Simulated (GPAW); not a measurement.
Runs of GPAW 26.7.0 on Ge. It takes space group Fd-3m (No. 227, cubic). The conventional cell has a = 5.658 Å, b = 5.658 Å, c = 5.658 Å, α = 90.00°, β = 90.00°, γ = 90.00°. Ge (site symmetry -43m) is surrounded by 4 Ge at 2.45 Å. 

```csv
task,level,potentials or basis,cell,k mesh,cutoff (eV),smearing,optimizer,fmax,max steps,target pressure,convergence,mesh quality,gap on the mesh (eV),pressure (GPa),relaxed volume (Å³/atom)
relaxation of cell and atoms,PBEsol,"PAW data sets generated in the run's folder for this functional, pw",relaxed to 5 GPa,8 × 8 × 8,600,fermi-dirac 0.05 eV,BFGS,0.02 eV/Å,60,5 GPa,density=1e-05 forces=0.0001,not flagged,(b),5.0,-
relaxation of cell and atoms,PBEsol,"PAW data sets generated in the run's folder for this functional, pw",relaxed to 30 GPa,8 × 8 × 8,600,fermi-dirac 0.05 eV,BFGS,0.02 eV/Å,60,30 GPa,density=1e-05 forces=0.0001,not flagged,0.09,30.0,-
relaxation of cell and atoms,PBEsol,"PAW data sets generated in the run's folder for this functional, pw",relaxed,8 × 8 × 8,600,fermi-dirac 0.05 eV,BFGS,0.02 eV/Å,60,-,density=1e-05 forces=0.0001,not flagged,none,0.0,22.95
relaxation of cell and atoms,PBEsol+D3(BJ),"PAW data sets generated in the run's folder for this functional, pw",relaxed,8 × 8 × 8,600,fermi-dirac 0.05 eV,BFGS,0.02 eV/Å,60,-,density=1e-05 forces=0.0001,not flagged,0.17,0.0,22.34
relaxation of cell and atoms,PBEsol,"PAW data sets generated in the run's folder for this functional, pw",relaxed to 2 GPa,8 × 8 × 8,600,fermi-dirac 0.05 eV,BFGS,0.02 eV/Å,60,2 GPa,density=1e-05 forces=0.0001,not flagged,0.18,2.0,-
relaxation of cell and atoms,PBEsol+D4,"PAW data sets generated in the run's folder for this functional, pw",relaxed,8 × 8 × 8,600,fermi-dirac 0.05 eV,BFGS,0.02 eV/Å,60,-,density=1e-05 forces=0.0001,not flagged,0.08,0.0,(a)
```

Alike in all rows: no spin polarisation.

**Question.** Estimate the missing entries.

**Answer.** (a) 22.55; (b) 0.30.

Caveats: the real-space grid changes only in steps as the cell moves; the volume moved by over 15 % at a fixed basis, so the end points are rough (some runs).

A k mesh can miss the band edges, and the runs leave out spin-orbit coupling on Ge.

A gap of «none» marks a metal or a gap under the smearing width.

Runs at the PBE level aren't shown here.

Wall time of the runs with 2 atoms in the input: PBEsol+D4 cell relaxation, 22 s; PBEsol+D3(BJ) cell relaxation, 22 s; PBEsol cell relaxation (4 runs), 22 to 33 s each. They ran on one thread of Arm Neoverse V2. This isn't a like-for-like benchmark. The hosts were shared, so the times are rough.
